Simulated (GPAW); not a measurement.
Ti4Ag3 in GPAW: the effect of functional

Ti4Ag3, a slab with vacuum:

```
Ti Ag
1.0
     2.90200    0.00000    0.00000
     0.00000    2.90200    0.00000
     0.00000    0.00000   27.23100
Ti Ag
4 3
Cartesian
  1.4510 1.4510 7.5000
  1.4510 1.4510 11.5770
  1.4510 1.4510 15.6540
  1.4510 1.4510 19.7310
  0.0000 0.0000 9.5385
  0.0000 0.0000 13.6155
  0.0000 0.0000 17.6925
```

The cell isn't the ideal one: the (0 0 1) slab of TiAg, cut from the database cell, not relaxed.

Alike in all runs:

```yaml
Program: GPAW 26.7.0
Task: single point
Cutoff: 450 eV
Basis: pw
k_mesh: 9 × 9 × 1
Occupations: fermi-dirac, width 0.05 eV
Spin: no spin polarisation
```

One run gave: largest force 0.19 eV/Å; work function 3.90 eV. Which functional did it use?
A. RPBE
B. revPBE
C. vdW-DF-cx
D. PBEsol
E. WC

A.

```csv
functional,potentials or basis,largest force (eV/Å),work function (eV)
LDA,the program's PAW data sets (release 1.2.1) made for this functional,0.54,4.30
PBE,GPAW PAW data sets (gpaw-data 1.2.1),0.06,4.05
PBEsol,PAW data sets generated in the run's folder for this functional,0.31,4.12
RPBE,the program's PAW data sets (release 1.2.1) made for this functional,0.19,3.90
vdW-DF-cx,GPAW PAW data sets (gpaw-data 1.2.1),0.11,4.15
BEEF-vdW,GPAW PAW data sets (gpaw-data 1.2.1),0.27,4.19
revPBE,the program's PAW data sets (release 1.2.1) made for this functional,0.14,3.91
WC,PAW data sets generated in the run's folder for this functional,0.29,4.09
```

Caveats: the PAW data sets were made with another functional, which shifts forces and pressure a little (some runs).

Run times: 8 timed runs behind this (inputs of 7 atoms) took 88 s to 1.8 min of wall time each (median 94 s), on one thread of Intel Xeon 6975P-C (Granite Rapids). For example: PBEsol single point, 88 s; LDA single point, 90 s; WC single point, 92 s; revPBE single point, 95 s; vdW-DF-cx single point, 99 s; BEEF-vdW single point, 1.8 min. This isn't a like-for-like benchmark. The hosts were shared with other jobs, which can slow a run.
